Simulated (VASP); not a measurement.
# EuO: Hubbard U by linear response

EuO, Fm-3m (no. 225), 16 atoms in the cell. PBE, linear-response Hubbard U; PAW potentials Eu, O (PBE set).

Shifted element: Eu; Shifted shell (l): 3; Cell repeated: 2 × 2 × 1; Shifts (eV): -0.2, -0.15, -0.1, -0.05, 0.05, 0.1, 0.15, 0.2.

## Input

INCAR.step1:
```
SYSTEM = EuO
PREC = Accurate
ENCUT = 450
EDIFF = 1E-7
NELM = 200
ALGO = Normal
ISMEAR = 0
SIGMA = 0.05
LREAL = .False.
LASPH = .True.
LMAXMIX = 6
LORBIT = 11
LWAVE = .True.
LCHARG = .True.
GGA = PE
ISPIN = 2
MAGMOM = 8 8 8 8 -8 -8 -8 -8 0 0 0 0 0 0 0 0
AMIX = 0.2
BMIX = 1E-4
AMIX_MAG = 0.8
BMIX_MAG = 1E-4
```

INCAR.step2, as INCAR.step1 but for:
```
- LWAVE = .True.
- LCHARG = .True.
+ LWAVE = .False.
+ LCHARG = .False.
+ LDAU = .True.
+ LDAUTYPE = 3
+ LDAUL = 3 -1 -1
+ LDAUU = -0.2 0 0
+ LDAUJ = -0.2 0 0
+ LDAUPRINT = 1
+ ISTART = 1
+ ICHARG = 11
```

INCAR.step3, as INCAR.step2 but for:
```
- ICHARG = 11
+ ICHARG = 1
```

INCAR.step4, as INCAR.step3 but for:
```
- LDAUU = -0.2 0 0
- LDAUJ = -0.2 0 0
- ICHARG = 1
+ LDAUU = -0.15 0 0
+ LDAUJ = -0.15 0 0
+ ICHARG = 11
```

INCAR.step5, as INCAR.step4 but for:
```
- ICHARG = 11
+ ICHARG = 1
```

INCAR.step6, as INCAR.step5 but for:
```
- LDAUU = -0.15 0 0
- LDAUJ = -0.15 0 0
- ICHARG = 1
+ LDAUU = -0.1 0 0
+ LDAUJ = -0.1 0 0
+ ICHARG = 11
```

INCAR.step7, as INCAR.step6 but for:
```
- ICHARG = 11
+ ICHARG = 1
```

INCAR.step8, as INCAR.step7 but for:
```
- LDAUU = -0.1 0 0
- LDAUJ = -0.1 0 0
- ICHARG = 1
+ LDAUU = -0.05 0 0
+ LDAUJ = -0.05 0 0
+ ICHARG = 11
```

INCAR.step9, as INCAR.step8 but for:
```
- ICHARG = 11
+ ICHARG = 1
```

INCAR.step10, as INCAR.step9 but for:
```
- LDAUU = -0.05 0 0
- LDAUJ = -0.05 0 0
- ICHARG = 1
+ LDAUU = 0.05 0 0
+ LDAUJ = 0.05 0 0
+ ICHARG = 11
```

INCAR.step11, as INCAR.step10 but for:
```
- ICHARG = 11
+ ICHARG = 1
```

INCAR.step12, as INCAR.step11 but for:
```
- LDAUU = 0.05 0 0
- LDAUJ = 0.05 0 0
- ICHARG = 1
+ LDAUU = 0.1 0 0
+ LDAUJ = 0.1 0 0
+ ICHARG = 11
```

INCAR.step13, as INCAR.step12 but for:
```
- ICHARG = 11
+ ICHARG = 1
```

INCAR.step14, as INCAR.step13 but for:
```
- LDAUU = 0.1 0 0
- LDAUJ = 0.1 0 0
- ICHARG = 1
+ LDAUU = 0.15 0 0
+ LDAUJ = 0.15 0 0
+ ICHARG = 11
```

INCAR.step15, as INCAR.step14 but for:
```
- ICHARG = 11
+ ICHARG = 1
```

INCAR.step16, as INCAR.step15 but for:
```
- LDAUU = 0.15 0 0
- LDAUJ = 0.15 0 0
- ICHARG = 1
+ LDAUU = 0.2 0 0
+ LDAUJ = 0.2 0 0
+ ICHARG = 11
```

INCAR.step17, as INCAR.step16 but for:
```
- ICHARG = 11
+ ICHARG = 1
```

KPOINTS:
```
k-points
0
Gamma
  3 3 3
```

POSCAR:
```
EuO
1.0
    0.0000000000      5.1439000000      5.1439000000
    5.1439000000      0.0000000000      5.1439000000
    2.5719500000      5.1439000000     -2.5719500000
Eu Eu O
1 7 8
Direct
    0.0000000000      0.0000000000      0.0000000000
    0.0000000000      0.5000000000      0.0000000000
    0.5000000000      0.0000000000      0.0000000000
    0.5000000000      0.5000000000      0.0000000000
    0.0000000000      0.2500000000      0.5000000000
    0.0000000000      0.7500000000      0.5000000000
    0.5000000000      0.2500000000      0.5000000000
    0.5000000000      0.7500000000      0.5000000000
    0.2500000000      0.3750000000      0.2500000000
    0.2500000000      0.8750000000      0.2500000000
    0.7500000000      0.3750000000      0.2500000000
    0.7500000000      0.8750000000      0.2500000000
    0.2500000000      0.1250000000      0.7500000000
    0.2500000000      0.6250000000      0.7500000000
    0.7500000000      0.1250000000      0.7500000000
    0.7500000000      0.6250000000      0.7500000000
```

Commands (each step's output is kept before the next begins):
```
cat potpaw_PBE.64/Eu/POTCAR potpaw_PBE.64/Eu/POTCAR potpaw_PBE.64/O/POTCAR > POTCAR
cp INCAR.step1 INCAR
mpirun -np 8 vasp_std > vasp.out
cp CHGCAR CHGCAR.0
cp WAVECAR WAVECAR.0
cp INCAR.step2 INCAR
mpirun -np 8 vasp_std > vasp.out
cp CHGCAR.0 CHGCAR
cp WAVECAR.0 WAVECAR
cp INCAR.step3 INCAR
mpirun -np 8 vasp_std > vasp.out
cp CHGCAR.0 CHGCAR
cp WAVECAR.0 WAVECAR
cp INCAR.step4 INCAR
mpirun -np 8 vasp_std > vasp.out
cp CHGCAR.0 CHGCAR
cp WAVECAR.0 WAVECAR
cp INCAR.step5 INCAR
mpirun -np 8 vasp_std > vasp.out
cp CHGCAR.0 CHGCAR
cp WAVECAR.0 WAVECAR
cp INCAR.step6 INCAR
mpirun -np 8 vasp_std > vasp.out
cp CHGCAR.0 CHGCAR
cp WAVECAR.0 WAVECAR
cp INCAR.step7 INCAR
mpirun -np 8 vasp_std > vasp.out
cp CHGCAR.0 CHGCAR
cp WAVECAR.0 WAVECAR
cp INCAR.step8 INCAR
mpirun -np 8 vasp_std > vasp.out
cp CHGCAR.0 CHGCAR
cp WAVECAR.0 WAVECAR
cp INCAR.step9 INCAR
mpirun -np 8 vasp_std > vasp.out
cp CHGCAR.0 CHGCAR
cp WAVECAR.0 WAVECAR
cp INCAR.step10 INCAR
mpirun -np 8 vasp_std > vasp.out
cp CHGCAR.0 CHGCAR
cp WAVECAR.0 WAVECAR
cp INCAR.step11 INCAR
mpirun -np 8 vasp_std > vasp.out
cp CHGCAR.0 CHGCAR
cp WAVECAR.0 WAVECAR
cp INCAR.step12 INCAR
mpirun -np 8 vasp_std > vasp.out
cp CHGCAR.0 CHGCAR
cp WAVECAR.0 WAVECAR
cp INCAR.step13 INCAR
mpirun -np 8 vasp_std > vasp.out
cp CHGCAR.0 CHGCAR
cp WAVECAR.0 WAVECAR
cp INCAR.step14 INCAR
mpirun -np 8 vasp_std > vasp.out
cp CHGCAR.0 CHGCAR
cp WAVECAR.0 WAVECAR
cp INCAR.step15 INCAR
mpirun -np 8 vasp_std > vasp.out
cp CHGCAR.0 CHGCAR
cp WAVECAR.0 WAVECAR
cp INCAR.step16 INCAR
mpirun -np 8 vasp_std > vasp.out
cp CHGCAR.0 CHGCAR
cp WAVECAR.0 WAVECAR
cp INCAR.step17 INCAR
mpirun -np 8 vasp_std > vasp.out
```

## Result

- U (eV): 9.2
- Bare response (electrons/eV): 1.777
- Relaxed response (electrons/eV): 0.102

Electrons in the shifted shell, density kept fixed:

| Shift (eV) | Electrons |
|---|---|
| -0.20 | 6.034 |
| -0.15 | 6.183 |
| -0.10 | 6.356 |
| -0.05 | 6.513 |
| 0.00 | 6.620 |
| 0.05 | 6.677 |
| 0.10 | 6.707 |
| 0.15 | 6.727 |
| 0.20 | 6.742 |

Electrons in the shifted shell, density relaxed:

| Shift (eV) | Electrons |
|---|---|
| -0.20 | 6.600 |
| -0.15 | 6.604 |
| -0.10 | 6.610 |
| -0.05 | 6.615 |
| 0.00 | 6.620 |
| 0.05 | 6.625 |
| 0.10 | 6.630 |
| 0.15 | 6.635 |
| 0.20 | 6.641 |

Limits: The response at fixed density isn't linear: 2.93 electrons/eV below zero shift and 0.61 above; images of the shifted atom lie 6.3 Å apart, and larger cells weren't run; the unshifted state has no gap; one step of the last printed digit moves U by about 0.2 eV.

VASP 6.6.1 took 3992 s on 8 cores (AMD EPYC 9R45 (Zen 5)), a shared host.
